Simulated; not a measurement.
Computed with an electronic-structure code, DFT PBE, scalar-relativistic, plane waves, PAW. All cells share a 420 eV cutoff and Γ-centred k meshes spaced at most about 0.3 Å⁻¹ (about 0.25 or finer for metals, 2π included). No spin polarisation.

These are static total energies at zero pressure.

Two forms of HfOs were relaxed alike.

A.

Space group Fm-3m (No. 225). a = 5.398 Å, b = 5.398 Å, c = 5.398 Å, α = 90.00°, β = 90.00°, γ = 90.00°
```json
{"atom": "Hf", "site": "4a", "symmetry": "m-3m", "x": "0.0000", "y": "0.0000", "z": "0.0000"}
{"atom": "Os", "site": "4b", "symmetry": "m-3m", "x": "0.5000", "y": "0.0000", "z": "0.0000"}
```

B.

Space group P6/mmm (No. 191). a = 2.877 Å, b = 2.877 Å, c = 5.158 Å, α = 90.00°, β = 90.00°, γ = 120.00°
```tsv
atom	site	symmetry	x	y	z
Hf	1a	6/mmm	0.0000	0.0000	0.0000
Os	1b	6/mmm	0.0000	0.0000	0.5000
```

Problem. Which would you expect to be lower, and how large is the difference?

Solution. A is lower, by 0.34 eV/atom. A has the rock salt type, space group Fm-3m (No. 225), 19.7 Å³/atom and no gap on its mesh; B has space group P6/mmm (No. 191), 18.5 Å³/atom and no gap. Counting all near atoms (those within 1.25 times the shortest distance at each site; a plus sign parts nearer from farther groups), A has Hf 6, Os 6 and B has Hf 2+6, Os 2+6. The lower one is the more open, so pressure narrows the difference. Even the lower one lies +0.36 eV/atom against the reference forms of the elements (uncorrected), so neither is stable at this level. In A, around Hf lie 6 Os at 2.70 Å and 12 Hf at 3.82 Å; Os has 6 Hf at 2.70 Å. In B, Hf has 2 Os at 2.58 Å and 6 Hf at 2.88 Å; around Os lie 2 Hf at 2.58 Å and 6 Os at 2.88 Å. Both come from invented guesses. The lowest form computed isn't among them: it has the caesium chloride type, space group Pm-3m (No. 221), 17.3 Å³/atom, is reached from a cell as deposited in COD and lies 1.02 eV/atom below the best shown.

Spin–orbit coupling, which can matter for Hf and Os, is left out. Cells relaxed within their symmetry can be saddle points. Some candidate types were left out of the draw beforehand, so a known form may be missing.
